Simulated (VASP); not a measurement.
# HgSe (F-43m) in VASP: further runs, part 2 of 2

VASP 6.6.1. The steps go on from the part before.

## (3) Single point, PBEsol

The input, run.py:

```python
from ase.calculators.vasp import Vasp
from ase.dft.bandgap import bandgap
from ase.io import read

atoms = read('POSCAR')
calc = Vasp(
    directory='calc',
    xc='pbesol',
    pp='PBE',
    setups='recommended',
    pp_version='54',
    prec='Accurate',
    encut=520,
    ediff=1e-07,
    ismear=0,
    sigma=0.1,
    lreal=False,
    lasph=True,
    nelm=60,
    algo='Normal',
    isif=2,
    lwave=False,
    lcharg=False,
    kpts=[8, 8, 8],
    gamma=True,
    nbands=16,
)
atoms.calc = calc

print('energy (eV):', atoms.get_potential_energy())
print('free energy (eV):', atoms.get_potential_energy(force_consistent=True))
print('forces (eV/A):')
print(atoms.get_forces())
print('stress (eV/A^3, Voigt):', atoms.get_stress())
print('Fermi level (eV):', calc.get_fermi_level())
gap, top, bottom = bandgap(calc)
print('band gap (eV):', gap, 'from (spin, k, band)', top, 'to', bottom)
```

The input, POSCAR:

```
HgSe
1.0
    0.0000000000      3.0390000000      3.0390000000
    3.0390000000      0.0000000000      3.0390000000
    3.0390000000      3.0390000000      0.0000000000
Hg Se
1 1
Direct
    0.0000000000      0.0000000000      0.0000000000
    0.7500000000      0.7500000000      0.7500000000
```

Potentials or basis: VASP PAW PBE potentials, release 54 (Hg, Se).

Command:

```bash
$ python run.py
```

What it wrote:

```text
energy (eV): -4.79836369
free energy (eV): -4.79853097
forces (eV/A):
[[-0. -0. -0.]
 [ 0.  0.  0.]]
stress (eV/A^3, Voigt): [-0.01136822 -0.01136822 -0.01136822 -0.         -0.         -0.        ]
Fermi level (eV): 1.66647896
band gap (eV): 0.0 from (spin, k, band) (None, None, None) to (None, None, None)
```

OUTCAR:

```text
ENCUT = 520.000000
   EDIFF = 1.00e-07
   GGA = PS
   PREC = Accurate
   ISIF = 2
   ISMEAR = 0
   NELM = 60
   LASPH = .TRUE.
   LREAL = .FALSE.

 ion  position               nearest neighbor table
   1  0.000  0.000  0.000-   2 2.63   2 2.63   2 2.63   2 2.63
   2  0.750  0.750  0.750-   1 2.63   1 2.63   1 2.63   1 2.63

  LATTYP: Found a face centered cubic cell.
 ALAT       =     6.0780000000
[... 654 lines left out ...]
  in kB       18.2138929     18.2138929     18.2138929      0.0000000      0.0000000      0.0000000
  external PRESSURE =      18.2138929 kB  Pullay stress =       0.0000000 kB

 VOLUME and BASIS-vectors are now :
 -----------------------------------------------------------------------------
  energy-cutoff  :      520.00
  volume of cell :       56.13
      direct lattice vectors                 reciprocal lattice vectors
     0.000000000  3.039000000  3.039000000    -0.164527805  0.164527805  0.164527805
     3.039000000  0.000000000  3.039000000     0.164527805 -0.164527805  0.164527805
     3.039000000  3.039000000  0.000000000     0.164527805  0.164527805 -0.164527805

 POSITION                                       TOTAL-FORCE (eV/Angst)
 -----------------------------------------------------------------------------------
      0.00000      0.00000      0.00000        -0.000000     -0.000000     -0.000000
      4.55850      4.55850      4.55850         0.000000      0.000000      0.000000
 -----------------------------------------------------------------------------------
    total drift:                                0.000000      0.000000      0.000000

  FREE ENERGIE OF THE ION-ELECTRON SYSTEM (eV)
  ---------------------------------------------------
  free  energy   TOTEN  =        -4.7985309709 eV

  energy  without entropy=       -4.7981964122  energy(sigma->0) =       -4.79836369
```

INCAR:

```text
ENCUT = 520.000000
SIGMA = 0.100000
EDIFF = 1.00e-07
ALGO = Normal
GGA = PS
PREC = Accurate
ISIF = 2
ISMEAR = 0
NBANDS = 16
NELM = 60
LASPH = .TRUE.
LCHARG = .FALSE.
LWAVE = .FALSE.
LREAL = .FALSE.
```

Results:

* Free energy: -4.7985 eV
* Pressure: 1.8 GPa
* Band gap on the k mesh: none (metal or under the smearing width)

Levels at points of the mesh, in eV from the Fermi level:
```csv
k point,band 5,band 6,band 7,band 8,band 9,band 10,band 11,band 12,band 13,band 14
"(0.00, 0.00, 0.00)",-6.47,-6.47,-1.07,-0.03,-0.03,-0.03,5.38,5.38,5.38,8.28
"(0.50, 0.00, 0.00)",-6.42,-6.14,-5.63,-1.02,-1.02,1.00,6.14,6.14,6.86,9.04
"(0.50, 0.50, 0.00)",-6.35,-6.10,-5.18,-2.37,-2.37,2.68,2.83,8.31,9.75,9.75
```

Caveat: the PAW data sets were made with another functional, which shifts forces and pressure a little.

## (4) Relaxation of cell and atoms, revPBE+D3(BJ), spin-orbit coupling, no magnetisation

The input, INCAR:

```
SYSTEM = HgSe
ALGO = Normal
EDIFF = 1E-6
EDIFFG = -0.02
ENCUT = 600
GGA = RE
GGA_COMPAT = .False.
IBRION = 2
ISIF = 3
ISMEAR = -1
IVDW = 12
LASPH = .True.
LCHARG = .False.
LNONCOLLINEAR = .True.
LORBIT = 11
LREAL = .False.
LSORBIT = .True.
LWAVE = .False.
MAGMOM = 0 0 0 0 0 0
NELM = 80
NSW = 40
PREC = Accurate
SIGMA = 0.05
```

The input, KPOINTS:

```
k-points
0
Gamma
  6 6 6
  0 0 0
```

The input, POSCAR:

```
HgSe
4.2978
    0.000000000000      0.707105961189      0.707105961189
    0.707105961189      0.000000000000      0.707105961189
    0.707105961189      0.707105961189      0.000000000000
Hg Se
1 1
Direct
    0.0000000000      0.0000000000      0.0000000000
    0.7500000000      0.7500000000      0.7500000000
```

Potentials or basis: VASP PAW PBE potentials, release 64 (Hg, Se).

Command:

```bash
$ cat potpaw_PBE.64/Hg/POTCAR potpaw_PBE.64/Se/POTCAR > POTCAR
$ mpirun -np 1 vasp_ncl > vasp.out
```

Results (log left out):

```yaml
Free_energy: -4.9364 eV
Relaxed_volume: 29.03 Å³/atom
Relaxed_cell: a = 4.346 Å, b = 4.346 Å, c = 4.346 Å, α = 60.00°, β = 60.00°, γ = 60.00°
Space_group_after_relaxing_to_0.05_Å: F-43m (No. 216)
Energy_gained_by_relaxing: 5.4 meV/atom
Ionic_steps: 3
Pressure_after_relaxing: 0.0 GPa
Valence_electrons_inside_the_program's_atomic_spheres: Hg 10.50; Se 3.80
Dispersion_energy_per_atom: -0.618 eV
```

Step by step:
```csv
step,energy change (eV),largest force (eV/Å),pressure (GPa),volume (Å³)
1,0.0000,0.0000,1.85,56.13
2,-0.0093,0.0000,-0.62,58.81
3,-0.0107,0.0000,0.02,58.06
```

Final structure:
```cif
data_structure
_symmetry_space_group_name_H-M 'P 1'
_symmetry_Int_Tables_number 1
_cell_length_a 4.3464
_cell_length_b 4.3464
_cell_length_c 4.3464
_cell_angle_alpha 60.000
_cell_angle_beta 60.000
_cell_angle_gamma 60.000
_cell_volume 58.06
loop_
_atom_site_label
_atom_site_type_symbol
_atom_site_fract_x
_atom_site_fract_y
_atom_site_fract_z
_atom_site_occupancy
Hg1 Hg 0.00000 0.00000 0.00000 1
Se1 Se 0.75000 0.75000 0.75000 1
```

Caveat: the PAW data sets were made with another functional, which shifts forces and pressure a little.

## (5) Single point, PBE0+MBD

The input, run.py:

```python
from ase import Atoms
from ase.calculators.vasp import Vasp
from ase.dft.bandgap import bandgap

atoms = Atoms(
    ['Hg', 'Se'],
    cell=[[0.0, 3.039, 3.039], [3.039, 0.0, 3.039], [3.039, 3.039, 0.0]],
    scaled_positions=[[0.0, 0.0, 0.0], [0.75, 0.75, 0.75]],
    pbc=True,
)
calc = Vasp(
    directory='calc',
    xc='pbe0',
    pp='PBE',
    setups='materialsproject',
    prec='Accurate',
    encut=520,
    ediff=1e-06,
    ismear=0,
    sigma=0.1,
    lreal=False,
    lasph=True,
    nelm=100,
    algo='Normal',
    isif=2,
    lwave=False,
    lcharg=True,
    precfock='Normal',
    hfrcut=-1,
    ivdw=202,
    lelf=True,
    lvhar=True,
    kpts=[4, 4, 4],
    gamma=True,
)
atoms.calc = calc

print('energy (eV):', atoms.get_potential_energy())
print('free energy (eV):', atoms.get_potential_energy(force_consistent=True))
print('forces (eV/A):')
print(atoms.get_forces())
print('stress (eV/A^3, Voigt):', atoms.get_stress())
print('Fermi level (eV):', calc.get_fermi_level())
gap, top, bottom = bandgap(calc)
print('band gap (eV):', gap, 'from (spin, k, band)', top, 'to', bottom)
```

Command:

```bash
$ python run.py
```

It converged, with:

- Free energy: -6.1154 eV
- Pressure: 1.9 GPa
- Band gap on the k mesh: 0.55 eV, direct
- Hirshfeld charges: Hg +0.23; Se -0.23 e
- Dispersion energy per atom: -0.202 eV

Levels at points of the mesh, in eV from the valence-band top:
```tsv
k point	band 6	band 7	band 8	band 9	band 10	band 11	band 12	band 13
(0.00, 0.00, 0.00)	-7.52	0.00	0.00	0.00	0.55	7.13	7.13	7.13
(0.50, 0.00, 0.00)	-7.15	-5.97	-1.08	-1.08	2.66	7.92	7.92	8.79
(0.50, 0.50, 0.00)	-7.10	-5.57	-2.53	-2.53	4.38	4.42	10.33	11.91
```

Caveat: the k mesh is coarse (spacing up to 0.45 Å⁻¹), so the values aren't converged, least of all with exact exchange; the PAW data sets were made with another functional, which shifts forces and pressure a little; spin-orbit coupling is left out, which moves the levels of the heavy elements.

## (6) Summary

| task | level | potentials or basis | spin | cell | k mesh | cutoff (eV) | smearing | grid for exact exchange (PRECFOCK) | exchange at q = 0 | mesh quality | gap on the mesh (eV) | pressure (GPa) |
| --- | --- | --- | --- | --- | --- | --- | --- | --- | --- | --- | --- | --- |
| single point | PBEsol | VASP PAW PBE potentials, release 54 (Hg, Se) | off | as given | 8 × 8 × 8 | 520 | gaussian 0.1 eV | - | - | not flagged | none | 1.8 |
| relaxation of cell and atoms | revPBE+D3(BJ) | VASP PAW PBE potentials, release 64 (Hg, Se) | SOC, no magnetisation | relaxed | 6 × 6 × 6 | 600 | fermi-dirac 0.05 eV | - | - | not flagged | - | 0.0 |
| single point | PBE0+MBD | VASP PAW PBE potentials, release 64 (Hg, Se) | off | as given | 4 × 4 × 4 | 520 | gaussian 0.1 eV | Normal | truncated | coarse | 0.55 | 1.9 |

Caveats: some runs use coarse meshes; the PAW data sets were made with another functional, which shifts forces and pressure a little; spin-orbit coupling is left out, which moves the levels of the heavy elements (some runs).

Total energies depend on the potentials used, so only differences within one code and one set of settings carry meaning.
